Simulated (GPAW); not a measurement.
Crystal: NaTiO3.

```
Ti Na O
1.0
     3.90233    0.00000    0.00000
     0.00000    3.90233    0.00000
     0.00000    0.00000    3.90233
Ti Na O
1 1 3
Direct
  0.50000 0.50000 0.50000
  0.00000 0.00000 0.00000
  0.00000 0.50000 0.50000
  0.50000 0.00000 0.50000
  0.50000 0.50000 0.00000
```

The cell comes from a database or a generator and needn't be the stable form of this composition.

```yaml
Program: GPAW 26.7.0
Task: relaxation of cell and atoms
Functional: PBEsol
Potentials_or_basis: PAW data sets generated in the run's folder for this functional
Cutoff: 800 eV
Basis: pw
k_mesh: 6 × 6 × 6
Occupations: fermi-dirac, width 0.05 eV
Spin: no spin polarisation
```

At the start: pressure -5.4 GPa; volume 11.89 Å³/atom.

Question: Where does the relaxation end?

Answer: Over 3 steps the energy falls by 6.6 meV/atom and the volume is 11.45 Å³/atom (-3.6 %); space group Pm-3m (No. 221, to 0.05 Å).

Step by step:
```
step  energy change (eV)  largest force (eV/Å)  pressure (GPa)  volume (Å³)
   1              0.0000                0.0000           -5.36        59.43
   2             -0.0062                0.0000           -4.88        59.22
   3             -0.0328                0.0000            0.22        57.27
```

Final structure:
```cif
data_structure
_symmetry_space_group_name_H-M 'P 1'
_symmetry_Int_Tables_number 1
_cell_length_a 3.8545
_cell_length_b 3.8545
_cell_length_c 3.8545
_cell_angle_alpha 90.000
_cell_angle_beta 90.000
_cell_angle_gamma 90.000
_cell_volume 57.27
loop_
_atom_site_label
_atom_site_type_symbol
_atom_site_fract_x
_atom_site_fract_y
_atom_site_fract_z
_atom_site_occupancy
Ti1 Ti 0.50000 0.50000 0.50000 1
Na1 Na 0.00000 0.00000 0.00000 1
O1 O 0.00000 0.50000 0.50000 1
O2 O 0.50000 0.00000 0.50000 1
O3 O 0.50000 0.50000 0.00000 1
```

Caveat: the real-space grid changes only in steps as the cell moves; an odd number of electrons without spin polarisation forces a metal; a magnetic or distorted state may lie lower.

Timing: the PBEsol cell relaxation behind this (5 atoms in its input) needed 45 s of wall time on one thread of AMD EPYC 9R45 (Zen 5). The host was shared with other jobs, which can slow a run.
